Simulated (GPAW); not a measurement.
Wanted: an ASE script for a GPAW 26.7.0 run.

- Task: relaxation of cell and atoms
- Functional: PBEsol
- Dispersion: D3(BJ)
- Potentials or basis: PAW data sets generated in the run's folder for this functional
- Cutoff: 800 eV
- Basis: pw
- k mesh: 8 × 8 × 8
- Occupations: fermi-dirac, width 0.05 eV
- Spin: no spin polarisation
- Maxiter: 150
- Optimizer: BFGS
- Fmax: 0.02 eV/Å
- Max steps: 60
- Convergence: density=1e-05 forces=0.0001

The structure of MgSe lies in POSCAR:

```
MgSe
1.0
    0.0000000000      2.7255000000      2.7255000000
    2.7255000000      0.0000000000      2.7255000000
    2.7255000000      2.7255000000      0.0000000000
Se Mg
1 1
Direct
    0.5000000000      0.5000000000      0.5000000000
    0.0000000000      0.0000000000      0.0000000000
```

These files were run (other wordings do the same):

run.py

```python
from ase.calculators.mixing import SumCalculator
from ase.filters import FrechetCellFilter
from ase.io import read, write
from ase.optimize import BFGS
from dftd3.ase import DFTD3
from gpaw import GPAW, PW, setup_paths

setup_paths.insert(0, '.')

atoms = read('POSCAR')

calc = GPAW(mode=PW(800),
            xc='PBEsol',
            kpts={'size': (8, 8, 8), 'gamma': True},
            occupations={'name': 'fermi-dirac', 'width': 0.05},
            nbands=16,
            convergence={'density': 1e-05, 'forces': 0.0001},
            maxiter=150,
            txt='gpaw.txt')
atoms.calc = SumCalculator([calc, DFTD3(method='pbesol', damping='d3bj')])
opt = BFGS(FrechetCellFilter(atoms), trajectory='relax.traj', logfile='-')
done = opt.run(fmax=0.02, steps=60)
calc.write('gs.gpw')
write('result.traj', atoms)
print('Converged:', done)
print('Cell:', atoms.cell.cellpar().round(4))
print('Volume:', round(atoms.get_volume(), 4))
print(atoms.get_scaled_positions().round(5))
```

Potentials or basis: PAW data sets generated in the run's folder for this functional, pw.

Launch:

```console
$ gpaw-setup -f PBEsol Mg Se
$ OMP_NUM_THREADS=1 python run.py
```

It gave:

The relaxed volume is 19.41 Å³/atom, the relaxed cell is a = 3.801 Å, b = 3.801 Å, c = 3.801 Å, α = 60.00°, β = 60.00°, γ = 60.00° and the space group after relaxing (to 0.05 Å) is Fm-3m (No. 225). The energy gained by relaxing is 6.9 meV/atom. The ionic steps are 3 and the pressure after relaxing is 0.1 GPa. The band gap on the k mesh is 1.84 eV, indirect (least direct gap 2.80 eV) and the dispersion energy per atom is -0.343 eV.

Caveat: the real-space grid changes only in steps as the cell moves.

Wall time 30 s on 1 thread of Intel(R) Xeon(R) 6975P-C (Granite Rapids) (shared host), peak memory 0.2 GiB.
